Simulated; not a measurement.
Crystal: NiTe2 (Melonite).

```
Te Ni
1.0
     3.86100    0.00000    0.00000
    -1.93050    3.34372    0.00000
     0.00000    0.00000    5.29700
Te Ni
2 1
Direct
  0.66667 0.33333 0.75000
  0.33333 0.66667 0.25000
  0.00000 0.00000 0.00000
```

```yaml
Program: an electronic-structure code
Task: relaxation of cell and atoms
Functional: PBE
Dispersion: D4
Potentials_or_basis: built-in PAW
Cutoff: "420 eV (not typed: the program's choice for these potentials)"
k_mesh: 8 × 8 × 5
Occupations: fermi-dirac, width 0.05 eV
Spin: collinear spin, ferromagnetic start
Starting_moments: "[0.0, 0.0, 1.0] μB"
```

At the start: volume 22.79 Å³/atom.

**Question.** How do energy, volume and symmetry change on relaxing?

**Answer.** It ends after 5 steps and the volume is 21.83 Å³/atom (-4.3 %); space group P-3m1 (No. 164, to 0.05 Å); moment 0.00 μB per cell.

The path:
```
step  energy change (eV)  largest force (eV/Å)  volume (Å³)
   1              0.0000                0.0010        68.38
   2             -0.0216                0.0405        66.36
   3             -0.0259                0.0078        65.47
   4             -0.0273                0.0015        65.48
   5             -0.0265                0.0015        65.48
```

Final structure:
```
Te Ni
1.0
     3.84948    0.00000    0.00000
    -1.92474    3.33375    0.00000
     0.00000    0.00000    5.10208
Te Ni
2 1
Cartesian
  1.9247 1.1112 3.7934
  0.0000 2.2225 1.3086
  0.0000 0.0000 0.0000
```

Caveat: the plane-wave basis is chosen anew once the cell has moved, so the energies of steps on either side of that aren't comparable; the starting moments weren't kept.

Timing: the PBE+D4 cell relaxation behind this (3 atoms in its input) took 19 s on 2 threads of Intel Xeon Platinum 8488C (Sapphire Rapids), with a peak memory of 0.53 GiB. Command: `dft run input.yaml --threads 2 --pin off --max-ram 5632MiB --backend cpu --events-out ev --progress --plain --runs-dir out`. The host was shared with other jobs. The program was a development build.
